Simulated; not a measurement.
MnNi3:

```xyz
4
Lattice="3.5930 0.0000 0.0000 0.0000 3.5930 0.0000 0.0000 0.0000 3.5930" Properties=species:S:1:pos:R:3 pbc="T T T"
Ni    1.7965    1.7965    0.0000
Ni    1.7965    0.0000    1.7965
Ni    0.0000    1.7965    1.7965
Mn    0.0000    0.0000    0.0000
```

Base run:

* Program: an electronic-structure code
* Functional: PBEsol
* Potentials or basis: built-in PAW
* Cutoff: 420 eV (not typed: the program's choice for these potentials)
* k mesh: 6 × 6 × 6
* Occupations: fermi-dirac, width 0.05 eV
* Spin: collinear spin, ferromagnetic start
* Starting moments: [1.0, 1.0, 1.0, 4.0] μB
* Fixed moment: 7 μB

Its results: pressure -4.1 GPa; site moments Ni +1.07; Mn +3.57 μB.

Problem. After a change of settings the same cell gave: pressure 71.2 GPa; site moments Ni +2.43; Mn +4.70 μB. Which change was it?
A. fixed moment from 7 μB to 5.2 μB; moments at the start from [1.0, 1.0, 1.0, 4.0] to [0.74, 0.74, 0.74, 2.97]
B. fixed moment from 7 μB to 8.8 μB; moments at the start from [1.0, 1.0, 1.0, 4.0] to [1.26, 1.26, 1.26, 5.03]
C. fixed moment from 7 μB to 1.8 μB; moments at the start from [1.0, 1.0, 1.0, 4.0] to [0.26, 0.26, 0.26, 1.03]
D. fixed moment from 7 μB to 14 μB; moments at the start from [1.0, 1.0, 1.0, 4.0] to [2.0, 2.0, 2.0, 8.0]

Solution. D.

Caveats: the total moment is fixed, so each spin has its own Fermi level; the PAW data sets come from PBE, with cores solved anew for the run's functional, which leaves a small shift of forces and pressure; the thresholds are loose for stress; the pressure on the cell as given is tens of GPa (some runs).

Cost: 7 timed runs behind this (PBEsol single point; inputs of 4 atoms) took 3.8 to 6.5 s of wall time each (median 4.1 s), on 2 threads of Arm Neoverse V2. Launch command: `dft run input.yaml --threads 2 --pin off --max-ram 5632MiB --backend cpu --events-out ev --progress --plain --runs-dir out`. The hosts were shared, and the program was a development build.
